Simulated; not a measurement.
# InGaAg2S4: the band gap up the ladder of functionals

An exercise on one series of results from a longer session: the logs are not shown, and one member is left open.

Code: an electronic-structure code. PAW datasets, plane waves. The values are computed, spin-unpolarised, and not measurements.

### Starting point

The cell was relaxed beforehand with r2SCAN.

The symmetry is I-4 (No. 82, tetragonal); conventional cell a = 5.818 Å, c = 10.891 Å, 23.04 Å³ an atom. Near In stand 4 S at 2.48 Å; near Ga stand 4 S at 2.29 Å; near Ag stand 4 S at 2.57 Å; near Ag stand 4 S at 2.55 Å; near S stand 1 Ga at 2.29 Å and 1 In at 2.48 Å and 2 Ag at 2.55–2.57 Å.

Structure file:

```xyz
8
Lattice="-2.9090 2.9090 5.4455 2.9090 -2.9090 5.4455 2.9090 2.9090 -5.4455" Properties=species:S:1:pos:R:3 pbc="T T T"
In    0.0000    0.0000    5.4455
Ga    0.0000    2.9090    2.7228
Ag    2.9090    0.0000    2.7228
Ag    0.0000    0.0000    0.0000
S     1.3064    1.5438    4.0120
S     1.6026    1.3652   -1.4335
S     1.3652    4.2154    1.4335
S     1.5438   -1.3064    6.8790
```

The first run:

Input file input.yaml:

```yaml
crystal:
  lattice:
    - [-2.9090161821, 2.9090161821, 5.4455469616]
    - [2.9090161821, -2.9090161821, 5.4455469616]
    - [2.9090161821, 2.9090161821, -5.4455469616]
  atoms:
    - { symbol: In, position: [0.5, 0.5, 0.0] }
    - { symbol: Ga, position: [0.75, 0.25, 0.5] }
    - { symbol: Ag, position: [0.25, 0.75, 0.5] }
    - { symbol: Ag, position: [0.0, 0.0, 0.0] }
    - { symbol: S, position: [0.6337243454, 0.5929254184, 0.4898925953] }
    - { symbol: S, position: [0.1030328231, 0.1438317502, 0.5101074047] }
    - { symbol: S, position: [0.8561682498, 0.3662756546, 0.9592010729] }
    - { symbol: S, position: [0.4070745816, 0.8969671769, 0.0407989271] }
kpoints:
  mp_grid: { grid: [6, 6, 6] }
  band_path:
    path:
      - [[0.0, 0.0, 0.0], [1.273320448631e-17, -1.273320448631e-17, 0.5], [0.25, 0.25, 0.25], [9.727247489969e-18, 0.5, -9.727247489969e-18], [0.0, 0.0, 0.0], [0.5, 0.5, -0.5], [0.3213426550127, 0.6786573449873, -0.3213426550127]]
      - [[-0.3213426550127, 0.3213426550127, 0.3213426550127], [0.0, 0.0, 0.0]]
      - [[1.273320448631e-17, -1.273320448631e-17, 0.5], [-0.1426853100255, 0.1426853100255, 0.5]]
      - [[0.5, 0.5, -0.1426853100255], [0.5, 0.5, -0.5]]
    npoints: 10
hamiltonian:
  xc: pbe
scf:
  occupations: { method: fermi_dirac, width: 0.02 }
  n_extra_bands: 6
output:
  forces: true
  stress: true
  eigenvalues: true
```

Launch:

```console
$ dft run input.yaml --threads 4 --pin off --max-ram 5529MiB --backend cpu --events-out ev --progress --plain --runs-dir out
```

Among the steps run: PBE bands along the symmetry lines; r2SCAN at the same geometry; Single point with HSE06; Single point with PBE+SOC; Single point with PBE0.

One of the session's tables, all rows but one given; the rest of the session is left out.

| level | gap (eV) |
| --- | --- |
| PBE | 0.73 |
| r2SCAN | 1.17 |
| HSE06 | 1.83 |
| PBE+SOC | ? |
| PBE0 | 2.48 |

**Question.** Estimate the row for PBE+SOC.

As computed: gap (eV): 0.72. In the column «gap (eV)» it is the lowest.

Meshes: PBE 6×6×6, r2SCAN 6×6×6, HSE06 4×4×4, PBE+SOC 6×6×6, PBE0 4×4×4

PBE+SOC gives the least gap, 0.72 eV, and PBE0 the largest, 2.48 eV. Against HSE06, PBE is short by 1.10 eV, at 40 % of it, and r2SCAN 64 %. PBE0 lies 0.65 eV above HSE06, which differs from it by screening the long-range exchange.

Limits of these values: Warnings in the runs' records: stress scf threshold loose, stress exchange threshold loose.

Timing: 5 timed runs behind this (inputs of 8 atoms) needed 32 s to 6.3 min of wall time each (median 2.5 min), on 4 threads of Arm Neoverse N1. Among them: PBE band structure, 32 s; r2SCAN single point, 38 s; PBE0 single point, 6 min; HSE06 single point, 6.3 min. This isn't a like-for-like benchmark. The hosts were shared, so the times are rough. The program was a development build.
